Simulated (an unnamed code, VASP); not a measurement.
# One calculation of MoSe2, two programs

Contents of INCAR:

```
ALGO = Fast
EDIFF = 1E-6
ENCUT = 520
GGA = PE
ISIF = 2
ISMEAR = -1
LASPH = T
LCHARG = T
LELF = T
LREAL = F
LVHAR = T
LWAVE = F
NBANDS = 20
NELM = 100
PREC = Accurate
SIGMA = 0.02
```

Contents of KPOINTS:

```
k-points
0
Gamma
  10 10 10
```

POSCAR

```
MoSe2
1.0
    1.6541570353      0.9550280096      6.5329615161
   -1.6541570353      0.9550280096      6.5329615161
    0.0000000000     -1.9100560193      6.5329615161
Mo Se
1 2
Direct
    0.6667997438      0.6667997438      0.6667997438
    0.4179202111      0.4179202111      0.4179202111
    0.2489470451      0.2489470451      0.2489470451
```

Input for the unnamed code:

```yaml
crystal:
  lattice:
    - [1.6541570353, 0.9550280096, 6.5329615161]
    - [-1.6541570353, 0.9550280096, 6.5329615161]
    - [0.0, -1.9100560193, 6.5329615161]
  atoms:
    - { symbol: Mo, position: [0.6667997438, 0.6667997438, 0.6667997438] }
    - { symbol: Se, position: [0.4179202111, 0.4179202111, 0.4179202111] }
    - { symbol: Se, position: [0.2489470451, 0.2489470451, 0.2489470451] }
kpoints:
  mp_grid: { grid: [10, 10, 10] }
  band_path:
    path:
      - [[0.0, 0.0, 0.0], [-0.5, -0.5, -0.5], [-0.5, -0.1809135792391, -0.8190864207609]]
      - [[-0.1809135792391, 0.1809135792391, -0.5], [3.321963750887e-16, 8.481989986372e-17, -0.5], [0.0, 0.0, 0.0], [3.085126411599e-16, 0.3404567896196, -0.3404567896196]]
      - [[-0.3404567896196, 1.696397997274e-16, -0.6595432103804], [-0.5, 9.896080680603e-17, -0.5], [0.0, 0.0, 0.0]]
    npoints: 10
hamiltonian:
  xc: pbe
scf:
  occupations: { method: fermi_dirac, width: 0.02 }
  n_extra_bands: 4
output:
  forces: true
  stress: true
  eigenvalues: true
```

Measurements of this composition are mostly on another form, of space group No. 194.

Alike in both runs: task single point; functional PBE; k mesh 10 × 10 × 10; occupations fermi-dirac, width 0.02 eV; no spin polarisation.

|  | VASP | unnamed code |
| --- | --- | --- |
| version | VASP 6.6.1 | unnamed code |
| potentials or method | VASP PAW PBE potentials, release 64 (Mo_sv, Se) | plane waves, PAW |
| plane-wave cutoff (eV) | 520 | 420 |
| valence electrons in the cell | 26 | 46 |

VASP gave:

| Property | Result |
| --- | --- |
| gap on the k mesh at the Fermi level (eV) | 0.92 |
| pressure (GPa) | 2.8 |
| largest component of the traceless stress (GPa) | 1.07 |
| rms of the force components (eV/Å) | 0.108 |

**Question.** Which values does the unnamed code return?

**Answer.** gap on the k mesh at the Fermi level (eV): 0.92; pressure (GPa): 2.6; largest component of the traceless stress (GPa): 1.02; rms of the force components (eV/Å): 0.091.

Atom by atom the forces differ by 0.017 eV/Å (rms over components). The two sets of potentials don't hold the same shells in valence.

A k mesh can miss the band edges. PBE gaps usually lie below the measured ones, often by a third to a half.

Cost of the runs:

- unnamed code: 12 s of wall time on 2 threads of an Arm Neoverse V1, started by `dft run input.yaml --threads 2 --pin off --max-ram 2211MiB --backend cpu --events-out ev --progress --plain --runs-dir out`.

Each run was timed once on a shared host, so it is rough. A run may also have computed things that aren't shown. The unnamed code was a development build.
